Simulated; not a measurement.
## AlP: from supercell energies to defect levels (B on the Al site)

The calculation used an electronic-structure code, DFT PBE, scalar-relativistic, plane waves, PAW. Settings: 420 eV cutoff, 2×2×2 k-mesh, shifted by half a step, Gaussian smearing of 0.01 eV, collinear spin in charge +1, -1 alone.

Host crystal, relaxed:

```xyz
2
Lattice="0.0000 2.7537 2.7537 2.7537 0.0000 2.7537 2.7537 2.7537 0.0000" Properties=species:S:1:pos:R:3 pbc="T T T"
Al    0.0000    0.0000    0.0000
P     4.1305    4.1305    4.1305
```

The B on the Al site was set at (0.000, 0.000, 0.000) of the host cell, in a supercell of 32 sites (668 Å³), relaxed at fixed cell in each charge q, from a start with the atoms near it displaced at random. The host's Kohn–Sham gap is 1.63 eV and its static dielectric constant 10.4 (mean). For each charge: the supercell's free energy over the neutral one with q electrons exchanged at the valence band top, F(q) − F(0) + qE_v; the image-charge term; and the term that aligns the potential far from the defect with the host's.

```csv
q,F(q) − F(0) + qE_v (eV),image charge (eV),alignment (eV)
+1,0.431,0.229,-0.305
0,0.000,0.000,0.000
-1,1.825,0.229,0.130
```

Question: Add the terms and find the levels between neighbouring charges, ε(q/q′) = [A(q′) − A(q)]/(q − q′), with and without the two corrections.

Answer: A(q): 0.356 eV for +1, 0.000 eV for 0, 2.184 eV for -1.
```
 level corrected (eV over E_v) uncorrected (eV)
(+1/0)                    -0.36             -0.43
(0/-1)                     2.18              1.83
```

As a check, a point charge in a simple cubic cell of this volume has q²αe²/(2εL) = 0.225 q² eV (e² = 14.40 eV Å, α = 2.837, L = 8.74 Å); the shape of the real cell can change it somewhat. The term grows as q², so it pushes donor levels down and acceptor levels up. The program doubts the alignment for q = +1, -1, so levels beside it are uncertain by about that term.

Question: Which of these charges is lowest with the Fermi level at the valence band top, at mid-gap and at the conduction band bottom?

Answer: The line A(q) + qE_F that lies lowest gives the charge: 0 at E_F = 0.00 eV, 0 at E_F = 0.82 eV, 0 at E_F = 1.63 eV. (+1/0) and (0/-1) fall outside this Kohn–Sham gap, so the change of charge isn't reached within it; the real gap is usually wider and may hold a localised level, while a level that comes from a carrier in the host's bands only marks the band edge and moves with it. In charge +1, -1 the cell has partly filled levels, from a carrier spread over the host's bands, a defect level that the small cell broadens into a band, or a degenerate defect level, so the levels beside it are doubtful. In charge +1 the extra carrier may sit in the host's bands, sampled away from their edge; a term of -0.36 eV would put the level beside it at that edge (it also undoes corrections that don't apply to a spread carrier) and isn't included above. In charge -1 the extra carrier may sit in the host's bands, sampled away from their edge; a term of -0.55 eV would put the level beside it at that edge (it also undoes corrections that don't apply to a spread carrier) and isn't included above. Charges beyond those computed could lie lower near the band edges.

Question: The neutral defect forms at 1.82 eV with atoms taken from and returned to the elements. What are the formation energies at those three Fermi levels, and what share of sites would hold the defect at 1200 K with E_F at mid-gap, if the host still stood at that temperature?

Answer: E_f = E_f(0) + A(q) + qE_F = 1.82, 1.82, 1.82 eV. In the dilute limit the share is exp(−E_f/k_BT) = exp(−1.817/0.1034) = 2.3×10⁻⁸, leaving out degeneracy and vibrational entropy. Both elements stand at their elemental potentials, a limit that the host or competing compounds often put out of reach. The small cell and the narrow Kohn–Sham gap leave errors of tenths of an eV or more, which change the share by orders of magnitude.

Cost: 7 of the runs behind this needed 0.82 to 33 s of wall time each (median 5.6 s), on 1 to 8 threads of AMD EPYC 9R45 (Zen 5) or Arm Neoverse V1 (where recorded). Among them: PBE single point, 3.9 s on 4 threads; PBE relaxation (3 runs), 17 to 33 s each on 4 threads. Launch command of the longest: `dft run input.yaml --threads 4 --pin off --max-ram 10240MiB --backend cpu --events-out ev --progress --plain --runs-dir out`. Each time covers all that its run computed. Some machines were shared, and the program was a development build.
